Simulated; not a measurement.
# Te (C2/m): a series of runs

One crystal, Te, is run at these levels: PBEsol; tasks: band structure, phonons.

Program: an electronic-structure code. These are calculated values, not measurements. Logs are shortened: lines on timing, memory, paths and dates and some standing lists are left out, and cuts for length are marked.

### 1 The crystal as given

Symmetry: C2/m, No. 12, monoclinic system. Conventional cell: a = 7.641 Å, b = 4.296 Å, c = 5.977 Å, α = 90.00°, β = 90.90°, γ = 90.00°. Te (site symmetry 2/m) has 6 Te at 3.09 to 3.31 Å as nearest neighbours. Around Te (site symmetry m) lie 6 Te at 3.03 to 3.47 Å.

This isn't the form of Te at room conditions, which is trigonal, of chains.

### 2 Band structure, PBEsol, spin-orbit coupling, no magnetisation

input.yaml

```yaml
crystal:
  lattice:
    - [3.8202894285, -2.1482026, 0.0]
    - [3.8202894285, 2.1482026, 0.0]
    - [-0.0942908673, 0.0, 5.9760906531]
  atoms:
    - { symbol: Te, position: [0.0, 0.0, 0.0] }
    - { symbol: Te, position: [0.30944661, 0.30944661, 0.33880949] }
    - { symbol: Te, position: [0.69055339, 0.69055339, 0.66119051] }
hamiltonian:
  xc: pbesol
  pseudopotentials: { kind: paw_fr }
magnetization:
  noncollinear: true
  spin_orbit: true
kpoints:
  mp_grid: { grid: [7, 7, 5] }
  band_path:
    path:
      - [[0.0, 0.0, 0.0], [0.5, 0.5, -1.0], [0.106348683, 0.106348683, -1.4779432529], [0.5, 0.5, -0.5], [0.6725256635, 0.3274743365, -0.5]]
      - [[0.3274743365, -0.3274743365, 0.5], [0.0, 0.0, 0.5], [0.893651317, 0.893651317, 0.4779432529]]
      - [[0.5, 0.5, -1.0], [0.5449043427, 0.4550956573, -1.0]]
      - [[0.4550956573, -0.4550956573, 0.0], [0.0, 0.0, 0.0], [0.5, 0.0, -0.5]]
      - [[0.5, 0.0, 0.0], [0.0, 0.0, 0.0]]
    npoints: 14
scf:
  occupations: { method: fermi_dirac, width: 0.05 }
  n_extra_bands: 7
output:
  forces: true
  stress: true
  eigenvalues: true
  fatbands: false
  write_density: true
  write_potential: true
  elf: true
  volumetric_format: npy
```

Potentials or basis: built-in PAW.

On the command line:

```console
dft run input.yaml --threads 2 --pin off --max-ram 5632MiB --backend cpu --events-out ev --progress --plain --runs-dir out
```

The program printed:

```text
Warning: RAYON_NUM_THREADS=2 ignored (pool sized by the plan → 2); use --threads N
scf.n_extra_bands = 7 over 48 filled bands (N_el = 48.0): the run solves 55 bands
Engine: dft, x86_64-unknown-linux-gnu
Pseudopotentials: kind: paw_fr
Pseudopotential: Te, paw_fr, valence charge 16, recommended cutoff 420 eV (normal), Te.paw#standard-fr
Functional definition: PBEsol
  exchange = pbesol_x
  correlation = pbesol_c
non-collinear run that drives no moment, with spin-orbit: no starting moment large enough to seed its density (crystal.atoms[].spin), no starting occupations that ask for one, no magnetisation constraint and no magnetic field, so the semilocal B_xc is pinned to zero
Crystal: 3 atoms, lattice volume = 98.089 Å³
Basis set: ecut = 420 eV, 1937 PW (Γ), exchange–correlation on 60×60×80 points (8 copies of the dense FFT grid, shifted against one another)
Bands: 55, of which v1, the nominal top of the filled ones, is band 48 counted from 1 (47 counted from 0)
Symmetry: 4 space group operations + 4 with time reversal
Magnetic group: BNS 12.59 (UNI 66), of the structure as read, at distance tolerance 4.6e-5 Å
k-points: 72 of 245
Projection manifold: j_resolved (fully-relativistic pseudo-atomic orbitals)
Non-local potential: Te, projectors of the file, l = 0: 2, l = 1: 4, l = 2: 4, l = 3: 4
PAW form: soft (Blöchl's): semilocal exchange-correlation on the pseudo side does not see the compensation charge
PAW frozen core: Te, regenerated for the run's functional, and the local potential with it (the file was generated under x = pbe(κ = 0.804, μ = 0.2195149727645171), c = pbe(β = 0.06672455060314922))
PAW one-centre angular grid: Te, 590 points (default); XC on 64 Gauss nodes
Initial density: superposition of atomic densities (chi_scale 0.1, normalization cell)
Initial wavefunctions: pseudopotential atomic-orbital guess
Functional: x = pbesol(κ = 0.804, μ = 0.12345679012345678), c = pbesol(β = 0.046)
SCF iter   1: F=—  HF=-20712.466075 eV  |F-HF|=—  |Δ(HF+E_count)|=         —  Δρ=1.19e-2  dr2=1.43e-1  dr2_m=0.00e0 (ungated)  ethr=3.10e-3  |M|=0.00e0 ∫|m|=0.00e0 μB  |m|>n=0.0e0 m-floor=0.0e0 τ_xc=0.0e0  β_m=0.30  ⟨swp⟩=11.8  Hψ=20565  notcnv=0  defer=2
preconditioner: auto → Kerker (q_TF=auto, 2.422 Å⁻¹)  [metal: Δε(μ)=0.039 eV  Ē_g=7.602 eV  σ=0.050 eV  W_gap=0.19  n_scr=22 (ndim 8)  ℏωp=15.9 eV  f_vac=0.006  D(μ)=0.57/eV (n_scr^D=0)]
spin=Noncollinear: Kerker preconditioning applied to the charge; magnetization (m_x, m_y, m_z) channels mix plain (no charge-response kernel on spin).
SCF iter   2: F=—  HF=-20712.453316 eV  |F-HF|=—  |Δ(HF+E_count)|=   1.28e-2  Δρ=9.13e-3  dr2=8.17e-2  dr2_m=0.00e0 (ungated)  ethr=2.98e-4  |M|=0.00e0 ∫|m|=0.00e0 μB  |m|>n=0.0e0 m-floor=0.0e0 τ_xc=0.0e0  β_m=0.65  ⟨swp⟩=1.8  Hψ=4964  notcnv=0  defer=24
SCF iter   3: F=—  HF=-20712.439843 eV  |F-HF|=—  |Δ(HF+E_count)|=   1.35e-2  Δρ=1.11e-3  dr2=1.45e-3  dr2_m=0.00e0 (ungated)  ethr=1.70e-4  |M|=0.00e0 ∫|m|=0.00e0 μB  |m|>n=0.0e0 m-floor=0.0e0 τ_xc=0.0e0  β_m=0.76  ⟨swp⟩=3.2  Hψ=5732  notcnv=0  defer=28
SCF iter   4: F=—  HF=-20712.439705 eV  |F-HF|=—  |Δ(HF+E_count)|=   1.39e-4  Δρ=4.61e-4  dr2=3.36e-4  dr2_m=0.00e0 (ungated)  ethr=3.02e-6  |M|=0.00e0 ∫|m|=0.00e0 μB  |m|>n=0.0e0 m-floor=0.0e0 τ_xc=0.0e0  β_m=0.79  ⟨swp⟩=2.0  Hψ=7184  notcnv=0  defer=28
SCF iter   5: F=—  HF=-20712.439736 eV  |F-HF|=—  |Δ(HF+E_count)|=   3.19e-5  Δρ=2.23e-4  dr2=9.65e-5  dr2_m=0.00e0 (ungated)  ethr=7.00e-7  |M|=0.00e0 ∫|m|=0.00e0 μB  |m|>n=0.0e0 m-floor=0.0e0 τ_xc=0.0e0  β_m=0.89  ⟨swp⟩=1.2  Hψ=4113  notcnv=0  defer=28
SCF iter   6: F=—  HF=-20712.439775 eV  |F-HF|=—  |Δ(HF+E_count)|=   3.84e-5  Δρ=5.82e-5  dr2=7.18e-6  dr2_m=0.00e0 (ungated)  ethr=2.01e-7  |M|=0.00e0 ∫|m|=0.00e0 μB  |m|>n=0.0e0 m-floor=0.0e0 τ_xc=0.0e0  β_m=0.95  ⟨swp⟩=2.0  Hψ=4798  notcnv=0  defer=30
SCF iter   7: F=—  HF=-20712.439776 eV  |F-HF|=—  |Δ(HF+E_count)|=   7.81e-7  Δρ=1.67e-5  dr2=4.65e-7  dr2_m=0.00e0 (ungated)  ethr=1.50e-8  |M|=0.00e0 ∫|m|=0.00e0 μB  |m|>n=0.0e0 m-floor=0.0e0 τ_xc=0.0e0  β_m=0.97  ⟨swp⟩=2.0  Hψ=5214  notcnv=0  defer=30
SCF iter   8: F=-20712.439776 eV  HF=-20712.439776 eV  |F-HF|=2.92e-8  |Δ(HF+E_count)|=   4.47e-8  Δρ=5.27e-6  dr2=7.64e-8  dr2_m=0.00e0 (ungated)  ethr=2.08e-10  |M|=0.00e0 ∫|m|=0.00e0 μB  |m|>n=0.0e0 m-floor=0.0e0 τ_xc=0.0e0  ⟨swp⟩=14.0  Hψ=28996  notcnv=0
SCF 1 converged in 8 iterations: F = -20712.439776 eV  dr2 = 7.64e-8
NSCF: frozen V_eff on 145 k-points
SCF converged after 8 iterations
Magnetization: |M| = 0.0000 μB,  M = (+0.0000, +0.0000, +0.0000) μB
Absolute magnetization: 0.0000 μB (∫|m|)
  site 0: m = (+0.0000, +0.0000, +0.0000) μB, |m| = 0.0000 μB  (R = 1.27 Å)
  site 1: m = (+0.0000, +0.0000, +0.0000) μB, |m| = 0.0000 μB  (R = 1.25 Å)
  site 2: m = (+0.0000, +0.0000, +0.0000) μB, |m| = 0.0000 μB  (R = 1.25 Å)
Free energy (F): -20712.439776 eV
Harris-Foulkes:  -20712.439776 eV  (|F-HF|=2.92e-8)
Internal energy: -20712.433923 eV  (E = F + TS)
E sigma→0 (E₀):  -20712.436849 eV
Entropy (-TS):   -0.005852 eV (-1.951 meV/atom)
Fermi energy:    9.226460 eV
--- Per-component energies (eV) ---
  E_band       = -776.326138
  E_kinetic    = 541.604517
  E_local      = -3656.659274  (includes V_loc(G=0)·N_el)
  E_nonlocal   = -922.992666
  E_hartree    = 2356.386937
  E_xc         = -370.115343
  E_vxc        = -312.136458  (∫ρ·V_xc dr)
  E_paw        = -13761.446910  (= ΣΔE_a)
  E_vpaw       = -1138.915451  (= ΣTr[D̂ρ^β])
  E_aug_tail   = -0.000597  (compensation charges beyond the density's cutoff)
  E_ewald      = -4900.345838
  E_core_change = 1.135251  (= ΣΔE_core)
  E_smearing   = -0.005852  (= −TS)
  E_closure    = -0.000000  (closes the sum)
  Σ components = -20712.439776   (vs F -20712.439776, Δ=0.00e0)
--- Forces (eV/Å), atoms counted from 1 ---
  atom   1  Te    -0.00000000     0.00000000    -0.00000000
  atom   2  Te     0.10221261    -0.00000000    -0.04899167
  atom   3  Te    -0.10221261     0.00000000     0.04899167
  max |Σ_I F_I| component: 1.39e-17 eV/Å
--- Stress (GPa, compression-positive) ---
       -1.654647       0.000000       0.022711
        0.000000      -1.504688      -0.000000
        0.022712      -0.000000      -1.582685
  P = ⅓ Tr σ = -1.5807 GPa (-15.807 kbar)
--- Band table (eV; the first three rows and the last of 72) ---
  k-point 0: bands = ["-28.9775", "-28.9775", "-28.9605", "-28.9605", "-28.9103", "-28.9103", "-28.9039", "-28.9039", "-28.7563", "-28.7563", "-28.6454", "-28.6454", "-27.5275", "-27.5275", "-27.5036", "-27.5036", "-27.4583", "-27.4583", "-27.4577", "-27.4577", "-27.4405", "-27.4405", "-27.4238", "-27.4238", "-27.2955", "-27.2955", "-27.2407", "-27.2407", "-27.1513", "-27.1513", "-4.4433", "-4.4433", "-1.2532", "-1.2532", "-1.1078", "-1.1078", "6.2964", "6.2964", "6.3307", "6.3307", "7.0853", "7.0853", "7.2267", "7.2267", "7.7093", "7.7093", "7.9055", "7.9055", "9.6226", "9.6226", "10.5562", "10.5562", "10.9819", "10.9819", "13.9417"]
  k-point 1: bands = ["-28.9774", "-28.9774", "-28.9606", "-28.9606", "-28.9101", "-28.9101", "-28.9041", "-28.9041", "-28.7563", "-28.7563", "-28.6454", "-28.6454", "-27.5275", "-27.5275", "-27.5037", "-27.5037", "-27.4587", "-27.4587", "-27.4572", "-27.4572", "-27.4401", "-27.4401", "-27.4244", "-27.4244", "-27.2953", "-27.2953", "-27.2406", "-27.2406", "-27.1512", "-27.1512", "-4.3061", "-4.3061", "-2.2577", "-2.2577", "-0.0669", "-0.0669", "5.8969", "5.8969", "6.5245", "6.5245", "6.7732", "6.7732", "7.5085", "7.5085", "7.9477", "7.9477", "8.1186", "8.1186", "9.3542", "9.3542", "10.1908", "10.1908", "10.5446", "10.5446", "13.3904"]
  k-point 2: bands = ["-28.9772", "-28.9772", "-28.9607", "-28.9607", "-28.9097", "-28.9097", "-28.9045", "-28.9045", "-28.7563", "-28.7563", "-28.6454", "-28.6454", "-27.5273", "-27.5273", "-27.5040", "-27.5040", "-27.4590", "-27.4590", "-27.4565", "-27.4565", "-27.4394", "-27.4394", "-27.4255", "-27.4255", "-27.2951", "-27.2951", "-27.2407", "-27.2407", "-27.1512", "-27.1512", "-3.9164", "-3.9164", "-3.1395", "-3.1395", "0.7570", "0.7570", "5.3914", "5.3914", "6.4581", "6.4581", "6.8133", "6.8133", "7.7684", "7.7684", "8.2114", "8.2114", "8.7165", "8.7165", "9.0016", "9.0016", "9.5307", "9.5307", "9.7450", "9.7450", "13.0305"]
  k-point 71: bands = ["-28.9766", "-28.9766", "-28.9612", "-28.9612", "-28.9068", "-28.9068", "-28.9059", "-28.9059", "-28.7560", "-28.7560", "-28.6450", "-28.6450", "-27.5262", "-27.5262", "-27.5043", "-27.5043", "-27.4585", "-27.4585", "-27.4563", "-27.4563", "-27.4349", "-27.4349", "-27.4288", "-27.4288", "-27.2968", "-27.2968", "-27.2404", "-27.2404", "-27.1511", "-27.1511", "-2.8492", "-2.8492", "-1.9113", "-1.9113", "-1.4099", "-1.4099", "3.4476", "3.4476", "4.5143", "4.5143", "5.2467", "5.2467", "6.9294", "6.9294", "8.0586", "8.0586", "8.6154", "8.6154", "10.2573", "10.2573", "10.4090", "10.4090", "11.6385", "11.6385", "13.3767"]
```

It took 4.4 min on 2 threads of AMD EPYC, shared host; peak memory 1.2 GiB.

Results:

- Free energy: -20712.4398 eV
- Pressure: -1.6 GPa
- Largest force: 0.113 eV/Å
- Band gap on the k mesh: none (metal or under the smearing width)

Forces on the atoms (eV/Å):
```
Te   0.000  0.000  0.000
Te   0.102  0.000 -0.049
Te  -0.102  0.000  0.049
```

Levels at the corners of the path, in eV from the Fermi level:
| point | band 45 | band 46 | band 47 | band 48 | band 49 | band 50 | band 51 | band 52 |
| --- | --- | --- | --- | --- | --- | --- | --- | --- |
| Γ | -1.52 | -1.52 | -1.32 | -1.32 | 0.40 | 0.40 | 1.33 | 1.33 |
| Y | -0.46 | -0.46 | -0.32 | -0.32 | 0.25 | 0.25 | 0.35 | 0.35 |
| F | -1.41 | -1.41 | -0.86 | -0.86 | 0.18 | 0.18 | 0.75 | 0.75 |
| L | -2.52 | -2.52 | -0.06 | -0.06 | 0.30 | 0.30 | 1.97 | 1.97 |
| I | -0.29 | -0.29 | 0.11 | 0.11 | 0.29 | 0.29 | 0.46 | 0.46 |
| I1 | -0.29 | -0.29 | 0.11 | 0.11 | 0.29 | 0.29 | 0.46 | 0.46 |
| Z | -1.02 | -1.02 | -0.26 | -0.26 | -0.25 | -0.25 | 0.11 | 0.11 |
| F1 | -1.41 | -1.41 | -0.86 | -0.86 | 0.18 | 0.18 | 0.75 | 0.75 |
| Y | -0.46 | -0.46 | -0.32 | -0.32 | 0.25 | 0.25 | 0.35 | 0.35 |
| X1 | -1.30 | -1.30 | -0.97 | -0.97 | 0.84 | 0.84 | 1.26 | 1.26 |
| X | -1.30 | -1.30 | -0.97 | -0.97 | 0.84 | 0.84 | 1.26 | 1.26 |
| Γ | -1.52 | -1.52 | -1.32 | -1.32 | 0.40 | 0.40 | 1.33 | 1.33 |
| N | -2.60 | -2.60 | -0.20 | -0.20 | 0.28 | 0.28 | 1.80 | 1.80 |
| M | -0.70 | -0.70 | -0.68 | -0.68 | 0.31 | 0.31 | 0.42 | 0.42 |
| Γ | -1.52 | -1.52 | -1.32 | -1.32 | 0.40 | 0.40 | 1.33 | 1.33 |

Caveat: the PAW data sets come from PBE, with cores solved anew for the run's functional, which leaves a small shift of forces and pressure.

(Part 1 of 2 ends here.)
